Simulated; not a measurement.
# CdBr2 (R-3m), two-dimensional strain map

Computed with an electronic-structure code, DFT PBE+D3(BJ), scalar-relativistic, plane waves, PAW. The runs took a 420 eV cutoff, a Γ-centred 9×9×9 mesh and Gaussian smearing (0.05 eV). No spin polarisation. Energies are free energies at this smearing, counted from the undisturbed cell; pressure is positive in compression.

The undisturbed cell (as given, not relaxed at this level; it stands at 1.7 GPa, and it needn't be the usual structure):

```xyz
3
Lattice="1.9750 1.1403 6.2233 -1.9750 1.1403 6.2233 0.0000 -2.2805 6.2233" Properties=species:S:1:pos:R:3 pbc="T T T"
Cd    0.0000    0.0000    0.0000
Br    0.0000    0.0000    4.6675
Br    0.0000    0.0000   14.0025
```

The cell is strained by p along both x and y and by q along z, fractional coordinates fixed. Points are written (p, q).

Energy above the undisturbed cell in meV/atom (a dash: not computed):

```
 p \ q  -0.050  -0.025  0.000  0.025  0.050
-0.050   161.4   119.2   86.9      ?   48.7
 0.000    28.8       –    0.0      –   -1.4
 0.050       ?       –   12.7      –   35.6
```

Q: Fill in the withheld energies.

A: (-0.050, 0.025): 63.6; (0.050, -0.050): 10.3.

Cost: 11 of the runs behind this (PBE+D3(BJ) single point; inputs of 3 atoms) took 5.3 to 6.9 s of wall time each (median 6 s), on one thread (processor not recorded). The program was a development build.
